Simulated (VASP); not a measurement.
Runs of VASP 6.6.1 on In2Au. The structure is cubic, space group Fm-3m (No. 225). Conventional cell: a = 6.502 Å, b = 6.502 Å, c = 6.502 Å, α = 90.00°, β = 90.00°, γ = 90.00°. Au (site symmetry m-3m) has 8 In at 2.82 Å as nearest neighbours. In (site symmetry -43m) is surrounded by 4 Au at 2.82 Å. 

```csv
level,gap on the mesh (eV),pressure (GPa),relaxed volume (Å³/atom)
PBEsol+rVV10,none,0.0,23.24
revPBE+D3,none,0.0,(a)
RPBE+D3(BJ),none,-0.1,20.19
RPBE+D3,none,0.0,(b)
revPBE+D3(BJ),none,0.0,23.56
revPBE+D4,none,0.0,(c)
PBEsol+D4,none,0.0,22.85
RPBE+D4,none,0.0,24.01
```

Alike in all rows: task relaxation of cell and atoms; potentials or basis VASP PAW PBE potentials, release 64 (Au, In_d); no spin polarisation; cell relaxed; k mesh 7 × 7 × 7; cutoff (eV) 600; smearing fermi-dirac 0.05 eV.

Problem. Estimate the missing entries.

Solution. (a) 24.19; (b) 25.04; (c) 24.00.

Caveats: the PAW data sets were made with another functional, which shifts forces and pressure a little; pairwise dispersion overbinds metals, which lowers pressure and volume; the volume moved by -12 % from the deposited cell, more than functionals usually miss (some runs).

A k mesh can miss the band edges, and the runs leave out spin-orbit coupling on Au, In.

A gap of «none» marks a metal or a gap under the smearing width.

Runs at the PBE level aren't shown here.

Cost: 8 timed runs behind this (inputs of 3 atoms) needed 2.6 to 6 min of wall time each (median 2.9 min), on one MPI rank of AMD EPYC 7R43 (Zen 3). For example: revPBE+D4 cell relaxation, 2.6 min; PBEsol+D4 cell relaxation, 2.7 min; RPBE+D3 cell relaxation, 3 min; RPBE+D3(BJ) cell relaxation, 3.5 min. Each time covers all that its run computed. The hosts were shared with other jobs.
